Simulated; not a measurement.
**Cs in place of Li across 4 hosts**

Each run holds one such defect in a supercell of its host and relaxes the ions at the host's lattice; DFT with the program (plane waves and PAW, scalar-relativistic, PBE). A charged cell has a uniform background.

Q: In which hosts do the neighbours move most?

A: 

| host | source of the cell | atoms in the cell | neighbours in the host (Å) | after relaxing (Å) | change (%) | gap on the mesh (eV) |
| --- | --- | --- | --- | --- | --- | --- |
| LiF (Fm-3m, rock salt) | COD | 54 | 6 F at 2.01 | 2.43 | +20.6 | 8.0 |
| Li2O (Fm-3m, antifluorite) | MP | 24 | 4 O at 2.02 | 2.32 | +15.3 | 3.7 |
| LiH (Fm-3m, rock salt) | COD | 54 | 6 H at 2.04 | 2.47 | +21.1 | 3.1 |
| Li2S (Fm-3m, antifluorite) | MP | 24 | 4 S at 2.46 | 2.78 | +13.1 | 2.8 |

The neighbours move outwards in every host. The change is +21.1 % in LiH (Fm-3m, rock salt) at one end and +13.1 % in Li2S (Fm-3m, antifluorite) at the other.

The perfect cells hold 24 to 54 atoms, so the defects feel their images. The calculated pressure of the neutral cells reaches 17 GPa. The atoms started on their sites, so minima off the site may be missed. Runs in which the defect rebuilt its surroundings (a neighbour moved by more than 0.75 Å, or the shell split) are left out, so the table shows the tamer cases.

Time and hardware: 4 timed runs behind this (inputs of 24 to 54 atoms) took 53 s to 2.8 min of wall time each, on one thread of Arm Neoverse V1 or Intel Xeon 6975P-C (Granite Rapids). Launch command of the longest: `dft run input.yaml --threads 1 --pin off --max-ram 3072MiB --backend cpu --events-out ev --progress --plain --runs-dir out`. The machines were shared, and the program was a development build.
